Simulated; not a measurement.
**MgSO₃, one structure, two calculations**

Cell: a Materials Project structure (computed, not necessarily an observed phase), taken as it stands.

```cif
data_MgSO3
_symmetry_space_group_name_H-M 'P2_1/c'
_symmetry_Int_Tables_number 14
_cell_length_a 4.3549
_cell_length_b 8.7676
_cell_length_c 6.5097
_cell_angle_alpha 90.000
_cell_angle_beta 92.665
_cell_angle_gamma 90.000
loop_
_atom_site_label
_atom_site_type_symbol
_atom_site_symmetry_multiplicity
_atom_site_Wyckoff_symbol
_atom_site_fract_x
_atom_site_fract_y
_atom_site_fract_z
Mg Mg 4 e 0.7644 0.2243 0.0252
S S 4 e 0.7443 0.5736 0.2136
O9 O 4 e 0.9101 0.1161 0.3072
O11 O 4 e 0.7490 0.3987 0.2505
O12 O 4 e 0.6854 0.6449 0.4251
```

One atom of each set is listed.

First run. Computed with an electronic-structure code: DFT, PBE, plane waves and PAW, scalar-relativistic, 420 eV cutoff, Γ-centred 5×3×4 k-points, Fermi–Dirac smearing 0.02 eV.

| site | V_zz (10²¹ V/m²) | η |
| --- | --- | --- |
| Mg | 1.72 | 0.53 |
| S | -20.7 | 0.04 |
| O9 | 12.64 | 0.20 |
| O11 | 12.71 | 0.29 |
| O12 | 12.60 | 0.22 |

Second run. The same atoms and settings, except that the functional is r2SCAN and the cutoff is 500 eV.

Q: Given the first result, estimate the second.

A: 

```tsv
site	V_zz	η	change of V_zz
Mg	1.72	0.50	0.00
S	-21.3	0.04	-0.54
O9	13.20	0.20	+0.56
O11	13.24	0.27	+0.53
O12	13.12	0.21	+0.52
```

The largest change of V_zz is on O9, from 12.64 to 13.20. In per cent, |V_zz| changes by 0 on Mg, +3 on S, +4 on O (all sites that start above 0.5).

For the second run: The largest force is 0.6 eV/Å, so the atoms aren't at the calculated equilibrium and relaxing them would move these values.

Timing: of two timed runs behind this (inputs of 20 atoms), the shorter took 47 s of wall time and the longer 67 s, on one thread of Arm Neoverse V2. Launch command: `dft run input.yaml --threads 1 --pin off --max-ram 2560MiB --backend cpu --events-out ev --progress --plain --runs-dir out`. The hosts were shared, so the times are rough. The program was a development build.
